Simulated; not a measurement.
# NiSe (Sederholmite) (P6_3/mmc) in the unnamed code: a series of runs, part 2 of 2

unnamed code.

### Step 3. Single point, PBE, collinear spin, ferromagnetic start, 14.61 Å³/atom (volume scaled by 0.94)

Input file input.yaml:

```yaml
crystal:
  lattice:
    - [3.5865586198, 0.0, 0.0]
    - [-1.7932793099, 3.106050877, 0.0]
    - [0.0, 0.0, 5.2468591155]
  atoms:
    - { symbol: Se, position: [0.6666666667, 0.3333333333, 0.75] }
    - { symbol: Se, position: [0.3333333333, 0.6666666667, 0.25] }
    - { symbol: Ni, position: [0.0, 0.0, 0.5], spin: 1.0 }
    - { symbol: Ni, position: [0.0, 0.0, 0.0], spin: 1.0 }
hamiltonian:
  xc: pbe
  pseudopotentials: { kind: paw, source: jth }
magnetization:
  spin_polarized: true
kpoints:
  mp_grid: { grid: [8, 8, 5] }
scf:
  occupations: { method: fermi_dirac, width: 0.05 }
output:
  forces: true
  stress: true
  eigenvalues: true
```

Potentials or basis: JTH PAW.

On the command line:

```bash
dft run input.yaml --threads 2 --pin off --max-ram 5120MiB --backend cpu --events-out ev --progress --plain --runs-dir out
```

Standard output:

```text
Warning: the checks of this Se dataset prove no rule for summing its radial tables, as where they were carried onto another mesh than they were made on, and Gregory's rule is taken, under which a leading mesh point left out moves its sums only by what lay on the interval it spanned. That does not make them correct, and they differ from Quantum ESPRESSO's on this file; a re-export a fraction of a mesh step off can move them. hamiltonian.pseudopotentials.radial_quadrature: simpson_from_first_knot sums it by `pw.x`'s rule; on a PAW file no value gives `pw.x`'s numbers. What more to know: hamiltonian.pseudopotentials.radial_quadrature, in the input reference
Warning: the checks of this Ni dataset prove no rule for summing its radial tables, as where they were carried onto another mesh than they were made on, and Gregory's rule is taken, under which a leading mesh point left out moves its sums only by what lay on the interval it spanned. That does not make them correct, and they differ from Quantum ESPRESSO's on this file; a re-export a fraction of a mesh step off can move them. hamiltonian.pseudopotentials.radial_quadrature: simpson_from_first_knot sums it by `pw.x`'s rule; on a PAW file no value gives `pw.x`'s numbers. What more to know: hamiltonian.pseudopotentials.radial_quadrature, in the input reference
[... 82 lines left out ...]
  k-point 1 ↑: bands = ["-89.3670", "-89.3624", "-49.8066", "-49.7965", "-49.7965", "-49.7914", "-49.7914", "-49.7519", "-2.0230", "-0.0321", "6.8674", "9.2842", "9.2842", "10.7755", "11.1123", "11.1123", "11.5007", "11.5007", "12.2696", "12.2696", "13.0642", "13.3399", "13.4063", "13.4063", "15.4793", "15.4793", "17.3580", "18.5595", "20.3938", "20.3938"]
  k-point 2 ↑: bands = ["-89.3656", "-89.3638", "-49.7949", "-49.7949", "-49.7930", "-49.7930", "-49.7897", "-49.7688", "-1.5393", "-0.8111", "8.3959", "9.6838", "9.6838", "10.0963", "10.3169", "10.3169", "11.7179", "11.7179", "12.0061", "12.0061", "12.2664", "12.6866", "14.3401", "14.3401", "15.0657", "15.0657", "18.3296", "19.1077", "20.5968", "20.5968"]
  k-point 29 ↓: bands = ["-89.3655", "-89.3638", "-49.7966", "-49.7961", "-49.7946", "-49.7941", "-49.7894", "-49.7686", "0.0672", "0.1450", "6.8776", "7.2335", "7.8831", "8.4868", "10.0014", "10.0292", "11.7782", "11.9794", "12.0351", "12.2160", "12.3774", "12.4728", "12.6761", "12.9074", "15.1084", "15.5235", "18.9472", "19.9350", "20.2040", "21.0994"]
```

It took 94 s on 2 threads of Intel Xeon at 2.50GHz (Skylake/Cascade Lake), shared host; peak memory 1.8 GiB.

What came out:

```yaml
Free_energy: -16830.5725 eV
Pressure: 9.0 GPa
Band_gap_on_the_k_mesh: none (metal or under the smearing width)
Net_moment: 0.00 μB per cell
Absolute_moment: 0.00 μB per cell
```

Caveat: the starting moments weren't kept.

### Step 4. Single point, PBE, collinear spin, ferromagnetic start, 14.92 Å³/atom (volume scaled by 0.96)

Edit input.yaml of step 3 so:

```diff
@@ -2,5 +2,5 @@
   lattice:
-    - [3.5865586198, 0.0, 0.0]
-    - [-1.7932793099, 3.106050877, 0.0]
-    - [0.0, 0.0, 5.2468591155]
+    - [3.6118169071, 0.0, 0.0]
+    - [-1.8059084535, 3.1279251954, 0.0]
+    - [0.0, 0.0, 5.283810045]
   atoms:
```

On the command line:

```bash
dft run input.yaml --threads 2 --pin off --max-ram 5120MiB --backend cpu --events-out ev --progress --plain --runs-dir out
```

Wall time 1.8 min (2 threads of Intel Xeon at 2.50GHz (Skylake/Cascade Lake), shared host); peak memory 1.8 GiB.

Results (log left out):

| Item | Value |
| --- | --- |
| Free energy | -16830.6298 eV |
| Pressure | 5.8 GPa |
| Band gap on the k mesh | none (metal or under the smearing width) |
| Net moment | 0.00 μB per cell |
| Absolute moment | 0.00 μB per cell |

Caveat: the starting moments weren't kept.

### Step 5. Single point, PBE, collinear spin, ferromagnetic start, 15.23 Å³/atom (volume scaled by 0.98)

Edit input.yaml of step 4 so:

```diff
@@ -2,5 +2,5 @@
   lattice:
-    - [3.6118169071, 0.0, 0.0]
-    - [-1.8059084535, 3.1279251954, 0.0]
-    - [0.0, 0.0, 5.283810045]
+    - [3.6367267764, 0.0, 0.0]
+    - [-1.8183633882, 3.149497775, 0.0]
+    - [0.0, 0.0, 5.3202512658]
   atoms:
@@ -23 +23,5 @@
   eigenvalues: true
+  write_density: true
+  write_potential: true
+  elf: true
+  volumetric_format: npy
```

On the command line:

```bash
dft run input.yaml --threads 2 --pin off --max-ram 5120MiB --backend cpu --events-out ev --progress --plain --runs-dir out
```

It took 1.9 min on 2 threads of Intel Xeon at 2.50GHz (Skylake/Cascade Lake), shared host; peak memory 1.8 GiB.

Results (log left out):

```
Free energy            : -16830.6638 eV
Pressure               : 3.0 GPa
Band gap on the k mesh : none (metal or under the smearing width)
Net moment             : 0.00 μB per cell
Absolute moment        : 0.00 μB per cell
```

Caveat: the starting moments weren't kept.

### Step 6. Single point, PBE, collinear spin, ferromagnetic start, 15.55 Å³/atom

Edit input.yaml of step 5 so:

```diff
@@ -2,5 +2,5 @@
   lattice:
-    - [3.6367267764, 0.0, 0.0]
-    - [-1.8183633882, 3.149497775, 0.0]
-    - [0.0, 0.0, 5.3202512658]
+    - [3.6613, 0.0, 0.0]
+    - [-1.83065, 3.1707788109, 0.0]
+    - [0.0, 0.0, 5.3562]
   atoms:
@@ -23,5 +23 @@
   eigenvalues: true
-  write_density: true
-  write_potential: true
-  elf: true
-  volumetric_format: npy
```

Potentials or basis: JTH PAW.

On the command line:

```bash
dft run input.yaml --threads 2 --pin off --max-ram 5120MiB --backend cpu --events-out ev --progress --plain --runs-dir out
```

Wall time 98 s (2 threads of Intel Xeon at 2.50GHz (Skylake/Cascade Lake), shared host); peak memory 1.9 GiB.

Results (log left out):

```
Free energy            : -16830.6770 eV
Pressure               : 0.5 GPa
Band gap on the k mesh : none (metal or under the smearing width)
Net moment             : 0.00 μB per cell
Absolute moment        : 0.00 μB per cell
```

Caveat: the starting moments weren't kept.

### Step 7. Single point, PBE, collinear spin, ferromagnetic start, 15.86 Å³/atom (volume scaled by 1.02)

Edit input.yaml of step 6 so:

```diff
@@ -2,5 +2,5 @@
   lattice:
-    - [3.6613, 0.0, 0.0]
-    - [-1.83065, 3.1707788109, 0.0]
-    - [0.0, 0.0, 5.3562]
+    - [3.6855477265, 0.0, 0.0]
+    - [-1.8427738633, 3.191777958, 0.0]
+    - [0.0, 0.0, 5.3916725569]
   atoms:
```

On the command line:

```bash
dft run input.yaml --threads 2 --pin off --max-ram 5120MiB --backend cpu --events-out ev --progress --plain --runs-dir out
```

Run time: 1.8 min. Hardware: 2 threads of Intel Xeon at 2.50GHz (Skylake/Cascade Lake), shared host; peak memory 2 GiB.

Results (log left out):

```yaml
Free_energy: -16830.6717 eV
Pressure: -1.8 GPa
Band_gap_on_the_k_mesh: none (metal or under the smearing width)
Net_moment: 0.00 μB per cell
Absolute_moment: 0.00 μB per cell
```

Caveat: the starting moments weren't kept.

### Step 8. Single point, PBE, collinear spin, ferromagnetic start, 16.17 Å³/atom (volume scaled by 1.04)

Edit input.yaml of step 7 so:

```diff
@@ -2,5 +2,5 @@
   lattice:
-    - [3.6855477265, 0.0, 0.0]
-    - [-1.8427738633, 3.191777958, 0.0]
-    - [0.0, 0.0, 5.3916725569]
+    - [3.7094805252, 0.0, 0.0]
+    - [-1.8547402626, 3.2125043697, 0.0]
+    - [0.0, 0.0, 5.4266843987]
   atoms:
```

On the command line:

```bash
dft run input.yaml --threads 2 --pin off --max-ram 5120MiB --backend cpu --events-out ev --progress --plain --runs-dir out
```

It took 2 min on 2 threads of Intel Xeon at 2.50GHz (Skylake/Cascade Lake), shared host; peak memory 2 GiB.

It converged, with:

| Item | Value |
| --- | --- |
| Free energy | -16830.6500 eV |
| Pressure | -3.8 GPa |
| Band gap on the k mesh | none (metal or under the smearing width) |
| Net moment | 0.00 μB per cell |
| Absolute moment | 0.00 μB per cell |

Caveat: the starting moments weren't kept.

### Step 9. Single point, PBE, collinear spin, ferromagnetic start, 16.48 Å³/atom (volume scaled by 1.06)

Edit input.yaml of step 8 so:

```diff
@@ -2,5 +2,5 @@
   lattice:
-    - [3.7094805252, 0.0, 0.0]
-    - [-1.8547402626, 3.2125043697, 0.0]
-    - [0.0, 0.0, 5.4266843987]
+    - [3.7331084267, 0.0, 0.0]
+    - [-1.8665542134, 3.2329667327, 0.0]
+    - [0.0, 0.0, 5.4612501995]
   atoms:
```

Potentials or basis: JTH PAW.

On the command line:

```bash
dft run input.yaml --threads 2 --pin off --max-ram 5120MiB --backend cpu --events-out ev --progress --plain --runs-dir out
```

It took 2 min on 2 threads of Intel Xeon at 2.50GHz (Skylake/Cascade Lake), shared host; peak memory 2 GiB.

The run converged. Its results:

```yaml
Free_energy: -16830.6137 eV
Pressure: -5.6 GPa
Band_gap_on_the_k_mesh: none (metal or under the smearing width)
Net_moment: 0.00 μB per cell
Absolute_moment: 0.00 μB per cell
```

Caveat: the starting moments weren't kept.

### Step 10. Equation of state, PBE, collinear spin, ferromagnetic start

This step only gathers the single runs of the series.

What came out:

| Property | Result |
| --- | --- |
| Equilibrium volume | 15.61 Å³/atom |
| Bulk modulus at fixed shape and positions | 117 GPa |
| Pressure derivative of the bulk modulus | 4.8 |

Energy against volume, from the lowest point:
| volume (Å³/atom) | energy (meV/atom) |
| --- | --- |
| 14.613 | 26.13 |
| 14.923 | 11.81 |
| 15.234 | 3.31 |
| 15.545 | 0.00 |
| 15.856 | 1.31 |
| 16.167 | 6.74 |
| 16.478 | 15.83 |

Caveat: the cell was scaled at fixed shape and fractional positions, which overstates the stiffness of a crystal with free parameters, most of all of layers and chains.
